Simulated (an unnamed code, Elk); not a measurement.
## Do two all-electron codes agree on CuAu?

```
Cu Au
1.0
     2.80000    0.00000    0.00000
     0.00000    2.80000    0.00000
     0.00000    0.00000    3.67000
Cu Au
1 1
Cartesian
  1.4000 1.4000 1.8350
  0.0000 0.0000 0.0000
```

Atom numbers follow the list: Cu1, Au2.

The geometry is COD entry 9004223, unchecked; take it as a test cell.

No spin–orbit coupling, which matters for the heavy atoms here.

Methods: DFT, PBE, all-electron LAPW, scalar-relativistic (unnamed code); DFT, PBE, all-electron APW+lo, Dirac cores, scalar-relativistic bands (Elk 11.2.3 with local patches).

For LAPW: a Γ-centred 13×13×10 k mesh, Fermi–Dirac smearing of 0.05 eV, basis error target 0.25 meV/atom, no spin polarisation. Elk uses a Γ-centred 10×10×8 k mesh, Fermi–Dirac smearing of 0.0272 eV, R·Kmax = 8 on the mean sphere radius, lmax = 10.

Levels are in eV from the Fermi level of each run, named by the unnamed code's filling and matched by band index.

Problem. Give the gap or its absence and band levels at some symmetry points as each program finds them.

Solution. Gap: none: bands cross the Fermi level, a metal.
```json
{"quantity": "third level below zero at M (0.500, 0.500, 0.000)", "unnamed code": "-1.655", "Elk": "-1.595", "difference": "+0.060"}
{"quantity": "highest filled level at M (0.500, 0.500, 0.000)", "unnamed code": "-1.386", "Elk": "-1.322", "difference": "+0.064"}
{"quantity": "lowest empty level at M (0.500, 0.500, 0.000)", "unnamed code": "0.570", "Elk": "0.622", "difference": "+0.052"}
{"quantity": "third empty level at M (0.500, 0.500, 0.000)", "unnamed code": "5.200", "Elk": "5.275", "difference": "+0.075"}
{"quantity": "third level below zero at A (0.500, 0.500, 0.500)", "unnamed code": "-2.175", "Elk": "-2.126", "difference": "+0.049"}
{"quantity": "highest filled level at A (0.500, 0.500, 0.500)", "unnamed code": "-1.653", "Elk": "-1.593", "difference": "+0.060"}
{"quantity": "lowest empty level at A (0.500, 0.500, 0.500)", "unnamed code": "5.342", "Elk": "5.369", "difference": "+0.027"}
{"quantity": "third empty level at A (0.500, 0.500, 0.500)", "unnamed code": "5.499", "Elk": "5.577", "difference": "+0.078"}
{"quantity": "third level below zero at Γ (0.000, 0.000, 0.000)", "unnamed code": "-1.715", "Elk": "-1.653", "difference": "+0.062"}
{"quantity": "highest filled level at Γ (0.000, 0.000, 0.000)", "unnamed code": "-1.485", "Elk": "-1.418", "difference": "+0.067"}
{"quantity": "lowest empty level at Γ (0.000, 0.000, 0.000)", "unnamed code": "2.026", "Elk": "2.075", "difference": "+0.049"}
```

Problem. How closely do the listed levels (all under 8 eV) agree, and where least?

Solution. On average within 59 meV; the largest difference is 78 meV, for the third empty level at A (0.500, 0.500, 0.500). Mesh, smearing or basis can differ between the runs, so the differences give a measure of numerical error and don't rank the programs.

Wall times with 2 atoms in the input: unnamed code, 2 min on one thread (processor not recorded). Time covers all that its run computed. Some hosts were shared, and the unnamed code was a development build.
